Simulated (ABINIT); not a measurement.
Input of an ABINIT 10.8.3 (patched build) run:

The input run.py:

```python
import json, os
import numpy as np
from ase.units import GPa
from ase.calculators.abinit import Abinit, AbinitProfile
from ase.io import read

atoms = read('NbGa3.xyz')

profile = AbinitProfile(command='abinit', pp_paths=[os.path.abspath('pseudos')])
params = dict(
    pps='pawxml', xc='PBE',
    ecut=462.5936,
    pawecutdg=925.1871,
    kptopt=1,
    ngkpt=[10, 10, 10],
    nshiftk=1,
    shiftk=[0.0, 0.0, 0.0],
    ixc=11,
    nband=32,
    occopt=3,
    tsmear=0.05,
    nstep=100,
    tolvrs=1e-09,
    prtwf=0,
    prtden=0,
)

atoms.calc = Abinit(profile=profile, directory='run', **params)
energy = atoms.get_potential_energy()
forces = atoms.get_forces()
stress = atoms.get_stress()
print(f'energy {energy:.6f} eV')
print('forces (eV/A)')
print(np.round(forces, 5))
print('stress (GPa, Voigt, tension positive)', np.round(stress / GPa, 4))
json.dump(dict(energy=energy, forces=forces.tolist(), stress=stress.tolist(), cell=atoms.cell.tolist(), frac=atoms.get_scaled_positions(wrap=False).tolist()), open('results.json', 'w'))
```

File NbGa3.xyz:

```xyz
4
Lattice="-1.8965000000 1.8965000000 4.3524500000 1.8965000000 -1.8965000000 4.3524500000 1.8965000000 1.8965000000 -4.3524500000" Properties=species:S:1:pos:R:3 pbc="T T T"
Nb     0.0000000000      0.0000000000      0.0000000000
Ga     1.8965000000      0.0000000000      2.1762250000
Ga     0.0000000000      1.8965000000      2.1762250000
Ga     0.0000000000      0.0000000000      4.3524500000
```

Potentials or basis: JTH PAW PBE v2.0.

Run with:

```console
$ python run.py
```

(1) What does it give for the band gap on the k mesh?

(2) Estimate the pressure.

Results:

(1) none (metal or under the smearing width).

(2) 3.4 GPa.

The PBE single point behind this (4 atoms in its input) took 3.9 min on one thread of Intel Xeon Platinum 8488C (Sapphire Rapids). The host was shared, so the time is rough.
